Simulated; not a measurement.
# YI₃, relaxation

The input file (plane waves):

```yaml
crystal:
  lattice:
    - [7.449006, 0.0, 0.0]
    - [-3.724503, 6.451036, 0.0]
    - [-3.724503, 2.150345, 6.925235]
  atoms:
    - { symbol: I, position: [0.07123, 0.58246, 0.24936] }
    - { symbol: I, position: [0.41754, 0.23941, 0.24936] }
    - { symbol: I, position: [0.76059, 0.92877, 0.24936] }
    - { symbol: I, position: [0.92877, 0.41754, 0.75064] }
    - { symbol: I, position: [0.58246, 0.76059, 0.75064] }
    - { symbol: I, position: [0.23941, 0.07123, 0.75064] }
    - { symbol: "Y", position: [0.16627, 0.83373, 0.49881] }
    - { symbol: "Y", position: [0.83373, 0.16627, 0.50119] }
  symmetry: { tolerance: 0.0003 }
kpoints:
  mp_grid: { grid: [4, 4, 4], shift: [0, 0, 0] }
magnetization:
  spin_polarized: false
scf:
  occupations: { method: fermi_dirac }
  lower_state_search: "off"
hamiltonian:
  pseudopotentials: { kind: paw }
  xc: pbe
basis:
  ecutwfc: 420
  fft_grid_basis: typed
relax:
  max_steps: 40
  cell: { p_target: 0.0 }
  f_tol: 0.03
output:
  forces: true
  stress: true
  eigenvalues: true
  bader: true
  populations: true
  elf: true
  write_potential: true
  volumetric_format: npy
  dos:
    e_range: [-12, 8]
    de: 0.05
    projected: { site_lists: { I: [I], "Y": ["Y"] } }
  write_density: true
checkpoint:
  read: saved_state
```

The command:

```bash
dft run input.yaml --threads 2 --pin off --max-ram 3584MiB --backend cpu --events-out ev --progress --plain --runs-dir out
```

Origin of the cell: a database entry, scaled a little.

The smearing width isn't typed, so it takes its default of 0.1 eV.

The saved state is a converged single point of the same cell.

Steps («new basis» is an SCF on plane waves selected anew at the same cell):

```
step  ΔF (meV/atom)  max force component (eV/Å)  P (GPa)  volume (Å³)  SCF iterations   step was
   1            0.0                       0.170     1.87       332.78               5   accepted
   2          -20.8                       0.036     0.17       371.63               7   accepted
   3          -22.9                       0.035    -0.04       380.39               6   accepted
   4          -23.7                       0.012     0.03       388.82               7   accepted
   5          -24.0                       0.006     0.01       391.39               6   accepted
   6          -24.1                       0.001     0.01       393.32               8   accepted
   7          -24.7                       0.001     0.03       393.32               9  new basis
   8          -24.8                       0.001     0.02       397.03               7   accepted
   9          -24.8                       0.001     0.01       401.24               9   accepted
  10          -24.8                       0.001     0.00       402.44               8   accepted
  11          -24.9                       0.001     0.00       402.44               9  new basis
```

Step 1, with forces in eV/Å:

```xyz
8
Lattice="7.449 0.000 0.000 -3.725 6.451 0.000 -3.725 2.150 6.925" Properties=species:S:1:pos:R:3:forces:R:3 pbc="T T T" step=1
I    -2.568    4.294    1.727    0.113    0.004   -0.170
I     1.290    2.081    1.727   -0.060    0.096   -0.170
I     1.278    6.528    1.727   -0.053   -0.100   -0.170
I     2.568    4.308    5.198   -0.113   -0.004    0.170
I    -1.290    6.521    5.198    0.060   -0.096    0.170
I    -1.278    2.074    5.198    0.053    0.100    0.170
Y    -3.725    6.451    3.454    0.000    0.000   -0.006
Y     3.725    2.150    3.471    0.000    0.000    0.006
```

Step 2, with forces in eV/Å:

```xyz
8
Lattice="7.703 0.000 0.000 -3.852 6.671 0.000 -3.852 2.224 7.232" Properties=species:S:1:pos:R:3:forces:R:3 pbc="T T T" step=2
I    -2.701    4.443    1.888   -0.026    0.001   -0.036
I     1.355    2.111    1.888    0.012   -0.024   -0.036
I     1.347    6.789    1.888    0.014    0.022   -0.036
I     2.701    4.452    5.344    0.026   -0.001    0.036
I    -1.355    6.784    5.344   -0.012    0.024    0.036
I    -1.347    2.106    5.344   -0.014   -0.022    0.036
Y    -3.852    6.671    3.609    0.000    0.000    0.003
Y     3.852    2.224    3.622    0.000    0.000   -0.003
```

Step 3, with forces in eV/Å:

```xyz
8
Lattice="7.724 0.000 0.000 -3.862 6.689 0.000 -3.862 2.230 7.362" Properties=species:S:1:pos:R:3:forces:R:3 pbc="T T T" step=3
I    -2.762    4.457    1.916   -0.015   -0.001    0.035
I     1.384    2.069    1.916    0.008   -0.012    0.035
I     1.378    6.853    1.916    0.007    0.013    0.035
I     2.762    4.462    5.446    0.015    0.001   -0.035
I    -1.384    6.850    5.446   -0.008    0.012   -0.035
I    -1.378    2.066    5.446   -0.007   -0.013   -0.035
Y    -3.862    6.689    3.676    0.000    0.000    0.003
Y     3.862    2.230    3.686    0.000    0.000   -0.003
```

Step 11, with forces in eV/Å:

```xyz
8
Lattice="7.710 0.000 0.000 -3.855 6.677 0.000 -3.855 2.226 7.817" Properties=species:S:1:pos:R:3:forces:R:3 pbc="T T T" step=11
I    -2.762    4.451    2.140    0.000    0.000    0.000
I     1.382    2.060    2.140    0.000    0.000    0.000
I     1.381    6.844    2.140    0.000    0.000    0.000
I     2.762    4.452    5.676    0.000    0.000    0.000
I    -1.382    6.843    5.676    0.000    0.000    0.000
I    -1.381    2.059    5.676    0.000    0.000    0.000
Y    -3.855    6.677    3.908    0.000    0.000   -0.001
Y     3.855    2.226    3.909    0.000    0.000    0.001
```

```yaml
Free_energy_lowered_by: 24.9 meV/atom
Volume_change: 20.93 %
Final_pressure: 0.00 GPa
Relaxation_steps_listed: 11
```

Caveats: no spin-orbit coupling, though heavy elements are present; the relaxation held the start's symmetry, so the end may be a saddle point.

It ran for 3.2 min on 2 threads of Intel(R) Xeon(R) Platinum 8488C (Sapphire Rapids), on a shared host, peak memory 0.97 GiB, from a saved density.
